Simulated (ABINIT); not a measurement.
The system is YbS.

```xyz
2
Lattice="0.0000 2.8385 2.8385 2.8385 0.0000 2.8385 2.8385 2.8385 0.0000" Properties=species:S:1:pos:R:3 pbc="T T T"
Yb    2.8385    2.8385    2.8385
S     0.0000    0.0000    0.0000
```

- Program: ABINIT 10.8.3 (patched build)
- Task: relaxation of cell and atoms
- Functional: LDA
- Potentials or basis: JTH PAW LDA v2.0
- Cutoff: 544 eV
- k mesh: 6 × 6 × 6
- Occupations: fermi-dirac, width 0.05 eV
- Spin: collinear spin, ferromagnetic start
- Starting moments: [1.0, 0.0] μB

At the start: pressure -8.1 GPa; volume 22.87 Å³/atom.

Q: Where does the relaxation end?

A: Over 6 steps the energy falls by 80.0 meV/atom and the volume is 20.07 Å³/atom (-12.2 %); space group Fm-3m (No. 225, to 0.05 Å); moment 0.00 μB per cell.

Step by step:
```csv
step,energy change (eV),largest force (eV/Å),pressure (GPa),volume (Å³)
1,0.0000,0.0000,-8.12,45.74
2,-0.0530,0.0000,-6.94,44.61
3,-0.1544,0.0000,2.03,39.23
4,-0.1599,0.0000,-0.31,40.29
5,-0.1601,0.0000,-0.01,40.15
6,-0.1601,0.0000,0.00,40.14
```

Final structure:
```yaml
crystal:
  lattice:
    - [0.00000, 2.71766, 2.71766]
    - [2.71766, 0.00000, 2.71766]
    - [2.71766, 2.71766, 0.00000]
  atoms:
    - { symbol: Yb, position: [0.50000, 0.50000, 0.50000] }
    - { symbol: S, position: [0.00000, 0.00000, 0.00000] }
```

Caveat: small starting moments can end in a higher magnetic state in this program; the volume moved by -12 % from the deposited cell, more than functionals usually miss; without U or exact exchange the f levels are misplaced, which can close gaps and shift moments and volumes.

Run time: a run of the LDA cell relaxation behind this (2 atoms in its input) took 2.7 min on 4 MPI ranks of Intel Xeon Platinum 8375C (Ice Lake). Launch command: `mpirun --bind-to none -np 4 abinit run.abi > log 2>&1`. The host was shared with other jobs.
